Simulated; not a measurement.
This input for CrAgO2 was spoiled on purpose:

```yaml
crystal:
  lattice:
    - [1.494767684294, 0.8630045249033, 6.1841189463]
    - [-1.494767684294, 0.8630045249033, 6.1841189463]
    - [0.0, -1.726009049807, 6.1841189463]
  atoms:
    - { symbol: Cr, position: [0.5, 0.5, 0.5], spin: 3.0 }
    - { symbol: Ag, position: [0.0, 0.0, 0.0] }
    - { symbol: O, position: [0.1132192977, 0.1132192977, 0.1132192977] }
    - { symbol: O, position: [0.8867807023, 0.8867807023, 0.8867807023] }
basis:
  ecutwfc: 500
  ecutrho_ratio: 4
kpoints:
  mp_grid: { grid: [14, 14, 14] }
hamiltonian:
  xc: lda+u
scf:
  occupations: { method: gaussian, width: 0.05 }
  max_iter: 100
output:
  forces: true
  stress: true
magnetization:
  spin_polarized: true
```

Launched as:
```sh
dft run input.yaml --threads 4 --pin off --max-ram 7168MiB --backend cpu --events-out ev --progress --plain --runs-dir out
```

Q: What is wrong with it?

A: An unknown functional. Against the sound input: hamiltonian.xc: "r2scan" → "lda+u" (the cap on iterations is only a precaution).

What the program printed:

```
Error: YAML parse error: error: line 17 column 7: hamiltonian.xc: unknown variant `lda+u`, expected one of `lda`, `lda-pw`, `pw92`, `pbe`, `pbesol`, `rpbe`, `revpbe`, `blyp`, `pbe0`, `revpbe0`, `b3lyp`, `b3lyp5`, `hse06`, `wpbeh`, `hiss`, `lc_wpbe`, `cam_b3lyp`, `hf`, `r2scan`, `r2scanh`, `r2scan0`, `r2scan50`
  --> <input>:17:7
   |
```

The input was refused before any iteration. Cost: 0.03 s on 4 threads of Intel(R) Xeon(R) Platinum 8375C CPU @ 2.90GHz (Ice Lake) (shared host), peak memory 0.029 GiB. The run before the change (r²SCAN, 500 eV, 14×14×14 mesh) gave:

```tsv
run	P (GPa)	gap on the mesh (eV)	cell moment (μB)	largest force component (eV/Å)
sound	0.1	1.25	3.00	0.004
```

The two runs also differ in their start: the sound one had the moments 2.68, 0.00, 0.00, 0.00 μB typed, and went on from the state of an earlier run.

The chain of runs began from a cell as deposited in COD, expanded in volume.

Of that run: Kohn–Sham gaps of semilocal functionals lie under measured ones, often by a third or more. The run wasn't fully tested for a lower electronic state. No antiparallel order was tried.
